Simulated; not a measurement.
Ca: the effect of functional

Ca:

```
Ca
1.0
     0.00000    2.79420    2.79420
     2.79420    0.00000    2.79420
     2.79420    2.79420    0.00000
Ca
1
Direct
  0.00000 0.00000 0.00000
```

Alike in all runs:

| Property | Result |
| --- | --- |
| Program | unnamed code |
| Task | band structure |
| Potentials or basis | all-electron LAPW, scalar-relativistic |
| Basis error allowed | 0.001 eV/atom |
| k mesh | 8 × 8 × 8 |
| Occupations | fermi-dirac, width 0.05 eV |
| Spin | no spin polarisation |

```tsv
functional	cutoff	pressure (GPa)
PBEsol	79 eV (chosen from the basis error)	?
LDA	80 eV (chosen from the basis error)	-2.1
r2SCAN	79 eV (chosen from the basis error)	-0.2
PBE	79 eV (chosen from the basis error)	-0.6
```

Q: What does the run with functional PBEsol give?

A: Pressure -1.2 GPa.

Run times: 4 timed runs behind this needed 1.4 to 2.2 s of wall time each, on one thread of Intel Xeon Platinum 8488C (Sapphire Rapids). The hosts were shared with other jobs. The program was a development build.
